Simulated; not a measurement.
Input file:

```yaml
crystal:
  lattice:
    - [0.0, -4.4291717154, 0.0]
    - [4.4291717154, 0.0, 0.0]
    - [-2.2145858577, 2.2145858577, 9.3956920651]
  atoms:
    - { symbol: Ag, position: [0.0, 1.0, 0.0] }
    - { symbol: Cu, position: [0.6666666667, 0.6666666667, 0.3333333333] }
    - { symbol: I, position: [0.5833333333, 0.0833333333, 0.1666666667] }
    - { symbol: I, position: [0.25, 0.75, 0.5] }
    - { symbol: Cu, position: [0.3333333333, 0.3333333333, 0.6666666667] }
    - { symbol: I, position: [0.9166666667, 0.4166666667, 0.8333333333] }
basis:
  ecutwfc: 420
kpoints:
  mp_grid: { grid: [6, 6, 6] }
hamiltonian:
  xc: pbe
scf:
  occupations: { method: gaussian, width: 0.02 }
output:
  forces: true
  stress: true
  eigenvalues: true
  populations: true
relax:
  adjacent_minimum: "off"
  f_tol: 0.01
  max_steps: 45
  cell: { stress_tol: 0.05 }
```

Command:
```bash
dft run input.yaml --threads 2 --pin off --max-ram 5120MiB --backend cpu --events-out ev --progress --plain --runs-dir out
```

Level of theory: DFT PBE, scalar-relativistic, plane waves, PAW.

Abridged output (final results; tables in files aren't shown):

```
SCF 6 converged in 9 iterations: F = -43380.692553 eV  dr2 = 1.71e-11
SCF converged after 9 iterations
Free energy (F): -43380.692553 eV
Harris-Foulkes:  -43380.692553 eV  (|F-HF|=7.28e-12)
Internal energy: -43380.692553 eV  (E = F + TS)
E sigma→0 (E₀):  -43380.692553 eV
Fermi energy:    7.952855 eV
--- Per-component energies (eV) ---
  E_band       = -2541.954753
  E_kinetic    = 1694.829183
  E_local      = -21130.359186  (includes V_loc(G=0)·N_el)
  E_nonlocal   = 620.160177
  E_hartree    = 9867.750186
  E_xc         = -741.317754
  E_vxc        = -842.698082  (∫ρ·V_xc dr)
  E_paw        = -21706.643517  (= ΣΔE_a)
  E_vpaw       = -2619.388486  (= ΣTr[D̂ρ^β])
  E_aug_tail   = 0.000780  (compensation charges beyond the density's cutoff)
  E_ewald      = -11985.112422
  E_smearing   =  0.000000  (= −TS)
--- Forces (eV/Å), atoms counted from 1 ---
  atom   1  Ag     0.00000000     0.00000000     0.00000000
  atom   2  Cu     0.00000000     0.00000000     0.00188520
  atom   3  I      0.00000000     0.00000000    -0.00120210
  atom   4  I      0.00000000     0.00000000     0.00000000
  atom   5  Cu     0.00000000     0.00000000    -0.00188520
  atom   6  I      0.00000000     0.00000000     0.00120210
--- Stress (GPa, compression-positive) ---
       -0.008514       0.000000       0.000000
        0.000000      -0.008514       0.000000
        0.000000       0.000000       0.012169
  P = ⅓ Tr σ = -0.0016 GPa (-0.016 kbar)
--- Band table (eV; the first three rows and the last of 30) ---
  k-point 0: bands = ["-103.7731", "-103.7731", "-83.6037", "-61.1894", "-61.1894", "-61.1892", "-61.1892", "-61.1856", "-61.1856", "-47.1215", "-47.1215", "-47.1184", "-38.0781", "-38.0735", "-38.0698", "-38.0698", "-38.0634", "-37.9727", "-37.9727", "-37.9699", "-37.9699", "-37.9563", "-37.9563", "-37.9497", "-37.9497", "-37.9486", "-37.9484", "-6.1640", "-5.7296", "-5.6352", "2.4360", "2.7243", "3.0629", "3.0629", "3.4921", "3.9346", "3.9346", "3.9497", "3.9745", "4.0793", "4.0793", "4.9497", "5.7501", "5.7501", "5.8395", "5.8686", "5.9199", "6.0247", "6.2445", "6.5212", "6.5212", "7.4250", "7.4546", "7.4546", "8.4508", "10.5004", "10.6030", "10.9694", "11.0191", "12.5921", "12.6366", "12 ...
  k-point 1: bands = ["-103.7731", "-103.7731", "-83.6037", "-61.1894", "-61.1894", "-61.1892", "-61.1892", "-61.1856", "-61.1856", "-47.1215", "-47.1215", "-47.1184", "-38.0781", "-38.0735", "-38.0698", "-38.0698", "-38.0634", "-37.9727", "-37.9727", "-37.9699", "-37.9699", "-37.9563", "-37.9563", "-37.9497", "-37.9497", "-37.9486", "-37.9484", "-6.1544", "-5.7767", "-5.5972", "2.4036", "2.7611", "3.0640", "3.0640", "3.4940", "3.9282", "3.9282", "3.9645", "3.9745", "4.0843", "4.0843", "4.9206", "5.7323", "5.7323", "5.8395", "5.8685", "5.9200", "5.9814", "6.3178", "6.5777", "6.5777", "7.2643", "7.4065", "7.4065", "8.7060", "10.4825", "10.5642", "10.8416", "11.1282", "12.4379", "12.7361", "12 ...
  k-point 2: bands = ["-103.7731", "-103.7731", "-83.6037", "-61.1894", "-61.1894", "-61.1892", "-61.1892", "-61.1856", "-61.1856", "-47.1215", "-47.1215", "-47.1184", "-38.0781", "-38.0735", "-38.0698", "-38.0698", "-38.0634", "-37.9727", "-37.9727", "-37.9699", "-37.9699", "-37.9563", "-37.9563", "-37.9497", "-37.9496", "-37.9486", "-37.9484", "-6.1320", "-5.8419", "-5.5536", "2.3537", "2.8191", "3.0662", "3.0662", "3.4979", "3.9164", "3.9164", "3.9745", "3.9988", "4.0932", "4.0932", "4.8573", "5.7005", "5.7005", "5.8398", "5.8684", "5.9202", "5.9268", "6.4576", "6.7079", "6.7079", "7.0057", "7.2894", "7.2894", "9.2318", "10.3199", "10.4930", "10.6389", "11.3661", "12.0871", "13.0172", "13 ...
  k-point 29: bands = ["-103.7731", "-103.7731", "-83.6036", "-61.1894", "-61.1894", "-61.1892", "-61.1891", "-61.1856", "-61.1856", "-47.1217", "-47.1217", "-47.1184", "-38.0776", "-38.0736", "-38.0699", "-38.0699", "-38.0632", "-37.9729", "-37.9728", "-37.9696", "-37.9696", "-37.9565", "-37.9562", "-37.9498", "-37.9498", "-37.9480", "-37.9480", "-5.6139", "-5.4973", "-5.4946", "2.2319", "2.3553", "2.7966", "3.1378", "3.2777", "3.3068", "3.4634", "3.7593", "3.9613", "4.3036", "4.3819", "4.6246", "4.8444", "4.8775", "5.8029", "5.8963", "5.9179", "5.9256", "5.9772", "5.9798", "6.0335", "6.1412", "6.3146", "6.3414", "10.4869", "10.5438", "10.9024", "11.1066", "11.7813", "12.0482", "13.4472", " ...
--- Relaxed structure (5 steps of the walk, 5 accepted, 1 SCFs on fresh bases) ---
  F+E_penalty+E_count = -43380.69255315 eV   max|allowed force component| = 1.885e-3 eV/Å   (the final SCF, on the basis selected at the relaxed cell)
  cell:  # Å, volume = 183.8511 Å³
    - [0.0, -4.38643799, 0.0]
    - [4.38643799, 0.0, 0.0]
    - [-2.19321899, 2.19321899, 9.55525279]
  atoms:
    - { symbol: Ag, position: [0.0, 1.0, 0.0] }
    - { symbol: Cu, position: [0.67270200, 0.67270200, 0.34540400] }
    - { symbol: I, position: [0.59559007, 0.09559007, 0.19118015] }
    - { symbol: I, position: [0.25, 0.75000000, 0.5] }
    - { symbol: Cu, position: [0.32729799, 0.32729799, 0.65459599] }
    - { symbol: I, position: [0.90440992, 0.40440992, 0.80881984] }
--- Löwdin populations: 6 sites ---
  site symbol q [e]
     0     Ag     18.5454
     1     Cu     18.5456
     2      I     17.3109
     3      I     17.2707
     4     Cu     18.5456
     5      I     17.3109
  spilling = 0.004359 (of n_electrons = 108.000000)
```

The relaxation met its thresholds.

It took 2.5 min on 2 threads of Arm Neoverse V1 (shared host), peak memory 0.62 GiB.